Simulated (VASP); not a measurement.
A run of VASP 6.6.1 is set up as follows.

The input POSCAR:

```
HfS2
1.0
    3.6396641800      0.0000000000      0.0000000000
   -1.8198320900      3.1520416411      0.0000000000
    0.0000000000      0.0000000000      6.0555624700
Hf S
1 2
Direct
    0.0000000000      0.0000000000      0.0000000000
    0.3333333333      0.6666666667      0.2360479500
    0.6666666667      0.3333333333      0.7639520500
```

INCAR.step1

```
SYSTEM = HfS2
PREC     = Accurate       ! precision mode
ENCUT    = 520            ! plane-wave cutoff, eV
EDIFF    = 1E-5           ! SCF threshold, eV
ISMEAR   = -1             ! smearing method
SIGMA    = 0.05           ! smearing width, eV
LREAL    = .FALSE.        ! projectors in reciprocal space
LASPH    = .TRUE.         ! aspherical terms in the spheres
NELM     = 60             ! most SCF steps
ALGO     = Normal         ! electronic algorithm
ISIF     = 2              ! what is computed and relaxed
LWAVE    = .TRUE.         ! write WAVECAR
LCHARG   = .FALSE.        ! write CHGCAR
LMAXMIX  = 4              ! l up to which the mixer works
NBANDS   = 18             ! bands
GGA      = PE             ! functional
```

File INCAR.step2:

```
SYSTEM = HfS2
PREC     = Accurate       ! precision mode
ENCUT    = 520            ! plane-wave cutoff, eV
EDIFF    = 1E-6           ! SCF threshold, eV
ISMEAR   = -1             ! smearing method
SIGMA    = 0.05           ! smearing width, eV
LREAL    = .FALSE.        ! projectors in reciprocal space
LASPH    = .TRUE.         ! aspherical terms in the spheres
NELM     = 60             ! most SCF steps
ALGO     = Normal         ! electronic algorithm
ISIF     = 2              ! what is computed and relaxed
LWAVE    = .FALSE.        ! write WAVECAR
LCHARG   = .FALSE.        ! write CHGCAR
LMAXMIX  = 4              ! l up to which the mixer works
GGA      = PS             ! functional
LHFCALC  = .TRUE.         ! exact exchange
HFSCREEN = 0.2            ! screening, 1/A
PRECFOCK = Fast         
NBANDS   = 18             ! bands
ISTART   = 1
```

Contents of KPOINTS:

```
Automatic mesh
0
G
  4 4 3
  0 0 0
```

File KPOINTS_OPT:

```
path GMKGALHA,LM,KH
10
line-mode
reciprocal
 0.0000000000  0.0000000000  0.0000000000  G
 0.5000000000  0.0000000000  0.0000000000  M

 0.5000000000  0.0000000000  0.0000000000  M
 0.3333333333  0.3333333333  0.0000000000  K

 0.3333333333  0.3333333333  0.0000000000  K
 0.0000000000  0.0000000000  0.0000000000  G

 0.0000000000  0.0000000000  0.0000000000  G
 0.0000000000  0.0000000000  0.5000000000  A

 0.0000000000  0.0000000000  0.5000000000  A
 0.5000000000  0.0000000000  0.5000000000  L

 0.5000000000  0.0000000000  0.5000000000  L
 0.3333333333  0.3333333333  0.5000000000  H

 0.3333333333  0.3333333333  0.5000000000  H
 0.0000000000  0.0000000000  0.5000000000  A

 0.5000000000  0.0000000000  0.5000000000  L
 0.5000000000  0.0000000000  0.0000000000  M

 0.3333333333  0.3333333333  0.0000000000  K
 0.3333333333  0.3333333333  0.5000000000  H
```

Potentials or basis: VASP PAW PBE potentials, release 64 (Hf_pv, S).

The run is started by

```console
$ cat potpaw_PBE.64/Hf_pv/POTCAR potpaw_PBE.64/S/POTCAR > POTCAR
$ cp INCAR.step1 INCAR
$ mpirun -np 1 vasp_std > vasp.out
$ cp INCAR.step2 INCAR
$ mpirun -np 1 vasp_std > vasp.out
```

What does it give for the band gap along the path?

1.92 eV, indirect (least direct gap 2.80 eV).

Estimate the largest force.

0.257 eV/Å.

Estimate the band gap on the k mesh.

2.01 eV, indirect (least direct gap 2.91 eV).

Estimate the pressure.

-2.3 GPa.

Forces in eV/Å, atoms in the order of the input:
```
Hf   0.000  0.000  0.000
S    0.000  0.000 -0.257
S    0.000  0.000  0.257
```

Caveat: the k mesh is coarse (spacing up to 0.50 Å⁻¹), so the values aren't converged, least of all with exact exchange; the PAW data sets were made with another functional, which shifts forces and pressure a little; spin-orbit coupling is left out, which moves the levels of the heavy elements; the mesh misses the band edges, which the band path finds closer together.

Timing: the HSEsol band structure behind this (3 atoms in its input) took 37 min of wall time on one MPI rank of Intel Xeon Platinum 8559C (Emerald Rapids). The host was shared with other jobs.
